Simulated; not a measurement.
MgSc (Pm-3m), a vibration from a frozen displacement

Level of theory: DFT LDA, scalar-relativistic, plane waves, PAW. The runs took a 420 eV cutoff, a Γ-centred 14×14×14 mesh and Gaussian smearing (0.15 eV). No spin polarisation. Energies are free energies at this smearing, counted from the undisturbed cell; pressure is positive in compression.

The undisturbed cell (as given, not relaxed at this level; it stands at -3.5 GPa, and it needn't be the usual structure):

```xyz
2
Lattice="3.5965 0.0000 0.0000 0.0000 3.5965 0.0000 0.0000 0.0000 3.5965" Properties=species:S:1:pos:R:3 pbc="T T T"
Mg    0.0000    0.0000    0.0000
Sc    1.7982    1.7982    1.7982
```

Every Sc atom is moved by x along the Cartesian unit vector (0.577, 0.577, 0.577); the cell and all other atoms stay fixed. The cell's volume is 46.52 Å³; the moved atoms weigh 44.956 u together and the others 24.305 u. Some rows repeat others by symmetry and weren't run.

```csv
x (Å),ΔE (meV/cell),total force on the moved atoms along the move (eV/Å),pressure (GPa)
-0.2000,71.33,0.7261,-2.9273
-0.1750,54.39,0.6301,-3.0527
-0.1500,39.81,0.5362,-3.1612
-0.1250,27.56,0.4441,-3.2530
-0.1000,17.60,0.3535,-3.3281
-0.0500,4.38,0.1756,-3.4281
0.0000,0.00,0.0000,-3.4614
0.0500,4.38,-0.1756,-3.4281
0.1000,17.60,-0.3535,-3.3281
0.1250,27.56,-0.4441,-3.2530
0.1500,39.81,-0.5362,-3.1612
0.1750,54.39,-0.6301,-3.0527
0.2000,71.33,-0.7261,-2.9273
```

Q: What frequency belongs to this motion?

A: The force constant is k = −dF/dx = 3.513 eV/Å², from the parabola through x = -0.0500, 0 and 0.0500. In every cell the moved atoms swing against the rest, so the mass is μ = m₁m₂/(m₁ + m₂) = 15.776 u, and ν̃ = 521.5 cm⁻¹ × √(|k|/μ) = 246 cm⁻¹, at this cell's pressure of -3.5 GPa. To first order in x, and within 1 %, the force on every atom lies along the move and, within each of the two groups, in proportion to the atom's mass, so this is itself a mode at the zone centre of this cell.

Q: How far does the harmonic law reach?

A: At x = -0.200 Å, kx²/2 = 70.25 meV against the computed 71.33 meV (+1.5 %): the well is still close to harmonic there.

Q: The pressure changes with x². What does that say about the frequency under compression?

A: With E = k(V)x²/2, k ∝ V^(−2γ) and x scaling with the cell as V^(1/3), P − P0 = −∂E/∂V = (2γ − 2/3) ΔE/V. At x = 0.1000 Å, V(P − P0) = 46.52 × 0.13330 / 160.2 eV = 38.70 meV and ΔE = 17.60 meV, so γ = 1/3 + V(P − P0)/(2ΔE) = 1.43. This is the Grüneisen parameter of the motion under uniform scaling of the cell: shrinking the cell evenly by 1 % in volume raises the frequency by about 1.43 %.

In a metal these slopes depend on the k mesh and the smearing.

Run times: 7 of the runs behind this (LDA single point; inputs of 2 atoms) needed 4.8 to 18 s of wall time each (median 18 s), on one thread (processor not recorded). The program was a development build.
